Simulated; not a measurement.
Input and command of a calculation (plane waves; scalar-relativistic PAW potentials unless the input names others):

```yaml
crystal:
  lattice:
    - [2.6830987841, 0.0, 0.0]
    - [-1.341549392, 2.3236317079, 0.0]
    - [0.0, 0.0, 3.7450643808]
  atoms:
    - { symbol: W, position: [0.6666666667, 0.3333333333, 0.5] }
    - { symbol: "N", position: [1.0, 0.0, 0.81824904] }
    - { symbol: "N", position: [1.0, 0.0, 0.18175096] }
kpoints:
  mp_grid: { grid: [12, 12, 8] }
hamiltonian:
  xc: pbesol
  pseudopotentials: { kind: paw, source: dft }
scf:
  occupations: { method: gaussian, width: 0.05 }
output:
  forces: true
  eigenvalues: true
  stress: true
```

```bash
dft run input.yaml --threads 1 --pin off --max-ram 2560MiB --backend cpu --events-out ev --progress --plain --runs-dir out
```

Abridged log:
```
Basis set: ecut = 870 eV, 1351 PW (Γ), exchange–correlation on 54×54×80 points (8 copies of the dense FFT grid, shifted against one another)
Bands: 23, of which v1, the nominal top of the filled ones, is band 19 counted from 1 (18 counted from 0)
Symmetry: 12 space group operations
k-points: 95 of 1152 (time reversal used)
SCF iter   1: F=—  HF=-18510.320778 eV  |F-HF|=—  |Δ(HF+E_count)|=         —  Δρ=1.25e-1  dr2=2.76e0  ethr=3.10e-3  ⟨swp⟩=5.7  Hψ=10324  notcnv=0
SCF iter   2: F=—  HF=-18509.350209 eV  |F-HF|=—  |Δ(HF+E_count)|=   9.71e-1  Δρ=4.17e-2  dr2=1.75e-1  ethr=3.10e-3  ⟨swp⟩=3.0  Hψ=4444  notcnv=0
SCF iter   3: F=—  HF=-18509.329191 eV  |F-HF|=—  |Δ(HF+E_count)|=   2.10e-2  Δρ=1.22e-2  dr2=1.00e-2  ethr=4.60e-4  ⟨swp⟩=2.1  Hψ=3320  notcnv=0
SCF iter   4: F=—  HF=-18509.331198 eV  |F-HF|=—  |Δ(HF+E_count)|=   2.01e-3  Δρ=2.12e-3  dr2=3.43e-4  ethr=2.64e-5  ⟨swp⟩=2.0  Hψ=2829  notcnv=0
SCF iter   5: F=—  HF=-18509.331310 eV  |F-HF|=—  |Δ(HF+E_count)|=   1.12e-4  Δρ=2.26e-4  dr2=5.49e-6  ethr=9.02e-7  ⟨swp⟩=2.0  Hψ=2930  notcnv=0
SCF iter   6: F=—  HF=-18509.331310 eV  |F-HF|=—  |Δ(HF+E_count)|=   2.69e-7  Δρ=4.96e-5  dr2=2.39e-7  ethr=1.44e-8  ⟨swp⟩=2.5  Hψ=4049  notcnv=0
SCF iter   7: F=-18509.331310 eV  HF=-18509.331310 eV  |F-HF|=3.30e-8  |Δ(HF+E_count)|=   8.07e-8  Δρ=1.31e-5  dr2=2.20e-8  ethr=2.63e-10  ⟨swp⟩=8.2  Hψ=12178  notcnv=0
SCF 1 converged in 7 iterations: F = -18509.331310 eV  dr2 = 2.20e-8
SCF converged after 7 iterations
Free energy (F): -18509.331310 eV
Harris-Foulkes:  -18509.331310 eV  (|F-HF|=3.30e-8)
Internal energy: -18509.331310 eV  (E = F + TS)
E sigma→0 (E₀):  -18509.331310 eV
Fermi energy:    26.671075 eV
--- Forces (eV/Å), atoms counted from 1 ---
  atom   1  W      0.00000000     0.00000000     0.00000000
  atom   2  N      0.00000000     0.00000000     2.35815368
  atom   3  N      0.00000000     0.00000000    -2.35815368
--- Stress (GPa, compression-positive) ---
      110.964202       0.000000       0.000000
        0.000000     110.964202       0.000000
        0.000000       0.000000     101.255236
  P = ⅓ Tr σ = 107.7279 GPa (1077.279 kbar)
```

Apart from outputs and empty bands, the input differs from a reference run on usual settings in hamiltonian.pseudopotentials: not typed → {"kind": "paw", "source": "dft"}; basis.ecutwfc: 420 → not typed. The reference, at the same geometry (not necessarily relaxed), gave pressure 107.96 GPa, largest force 2.386 eV/Å, gap on the mesh 1.44 eV. This run converged in 7 SCF iterations (reference: 6) with a total energy on another zero, pressure 107.73 GPa, largest force 2.358 eV/Å, gap on the mesh 1.44 eV.

It took 12 s on 1 thread of Intel(R) Xeon(R) Platinum 8259CL CPU @ 2.50GHz (Skylake/Cascade Lake), on a shared host, peak memory 0.49 GiB.